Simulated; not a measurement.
# SnSeS: the effect of functional

SnSeS:

```
Sn Se S
1.0
     3.78511    0.00000    0.00000
    -1.89255    3.27800    0.00000
     0.00000    0.00000    6.40617
Sn Se S
1 1 1
Cartesian
  0.0000 2.1853 0.0490
  0.0000 0.0000 4.8540
  1.8926 1.0927 1.5032
```

The cell comes from a database or a generator and needn't be the stable form of this composition.

The cell isn't the ideal one: volume scaled by 1.02.

Alike in all runs:

```yaml
Program: an electronic-structure code
Task: single point
Potentials_or_basis: built-in PAW
k_mesh: 8 × 8 × 4
Occupations: fermi-dirac, width 0.05 eV
Spin: no spin polarisation
```

Question: One run gave: gap on the mesh 0.81 eV; pressure -3.5 GPa; largest force 0.26 eV/Å. Which functional did it use?
A. PBEsol
B. r2SCAN
C. LDA

Answer: C.

```csv
functional,cutoff,gap on the mesh (eV),pressure (GPa),largest force (eV/Å)
LDA,420 eV (not typed: the program's choice for these potentials),0.81,-3.5,0.26
PBEsol,420 eV (not typed: the program's choice for these potentials),0.89,-1.9,0.14
r2SCAN,500 eV (not typed: the program's choice for these potentials),1.25,-1.4,0.21
```

Caveats: spin-orbit coupling is left out, which moves the levels of the heavy elements; the PAW data sets come from PBE, with cores solved anew for the run's functional, which leaves a small shift of forces and pressure; this functional lacks dispersion, which binds the layers, so the pressure and a relaxed spacing across them are unreliable (some runs).

A k mesh can miss the band edges.

Wall time of the runs with 3 atoms in the input: LDA single point, 3.4 s; PBEsol single point, 4.9 s; r2SCAN single point, 6.7 s. They ran on one thread of Intel Xeon at 2.3 GHz. Launch command: `dft run input.yaml --threads 1 --pin off --max-ram 3584MiB --backend cpu --events-out ev --progress --plain --runs-dir out`. The times give a sense of scale, and aren't a controlled comparison. The hosts were shared, and the program was a development build.
